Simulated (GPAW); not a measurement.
The system is TiAu.

```xyz
4
Lattice="3.3223 0.0000 0.0000 0.0000 3.3223 0.0000 0.0000 0.0000 6.1029" Properties=species:S:1:pos:R:3 pbc="T T T"
Au    1.6611    0.0000    3.9038
Au    0.0000    1.6611    2.1992
Ti    1.6611    0.0000    0.8270
Ti    0.0000    1.6611    5.2760
```

Measurements of this composition are mostly on another form, of space group No. 51.

- Program: GPAW 26.7.0
- Task: relaxation of cell and atoms
- Functional: PBEsol
- Dispersion: D4
- Potentials or basis: PAW data sets generated in the run's folder for this functional
- Cutoff: 600 eV
- Basis: pw
- k mesh: 6 × 6 × 3
- Occupations: fermi-dirac, width 0.05 eV
- Spin: no spin polarisation

At the start: pressure -5.2 GPa; volume 16.84 Å³/atom.

Problem. Where does the relaxation end?

Solution. Over 7 steps the energy falls by 7.9 meV/atom and the volume is 16.29 Å³/atom (-3.3 %); space group P4/nmm (No. 129, to 0.05 Å).

Step by step:
| step | energy change (eV) | largest force (eV/Å) | pressure (GPa) | volume (Å³) |
| --- | --- | --- | --- | --- |
| 1 | 0.0000 | 0.0540 | -5.21 | 67.36 |
| 2 | -0.0107 | 0.0424 | -4.34 | 66.97 |
| 3 | -0.0309 | 0.0678 | 0.25 | 65.08 |
| 4 | -0.0313 | 0.0498 | 0.03 | 65.16 |
| 5 | -0.0316 | 0.0172 | -0.09 | 65.20 |
| 6 | -0.0315 | 0.0039 | -0.05 | 65.17 |
| 7 | -0.0315 | 0.0087 | 0.00 | 65.16 |

Final structure:
```cif
data_structure
_symmetry_space_group_name_H-M 'P 1'
_symmetry_Int_Tables_number 1
_cell_length_a 3.2888
_cell_length_b 3.2888
_cell_length_c 6.0240
_cell_angle_alpha 90.000
_cell_angle_beta 90.000
_cell_angle_gamma 90.000
_cell_volume 65.16
loop_
_atom_site_label
_atom_site_type_symbol
_atom_site_fract_x
_atom_site_fract_y
_atom_site_fract_z
_atom_site_occupancy
Au1 Au 0.50000 0.00000 0.64002 1
Au2 Au 0.00000 0.50000 0.35998 1
Ti1 Ti 0.50000 0.00000 0.13419 1
Ti2 Ti 0.00000 0.50000 0.86581 1
```

Caveat: with these Cu and Au data sets, volumes or pressures lay over 1.5 % or 2 GPa off other programs in two to four cells of ten; the real-space grid changes only in steps as the cell moves; pairwise dispersion overbinds metals, which lowers pressure and volume.

Timing: the PBEsol+D4 cell relaxation behind this (4 atoms in its input) took 3 min of wall time on one thread of Arm Neoverse V2. The host was shared with other jobs, which can slow a run.
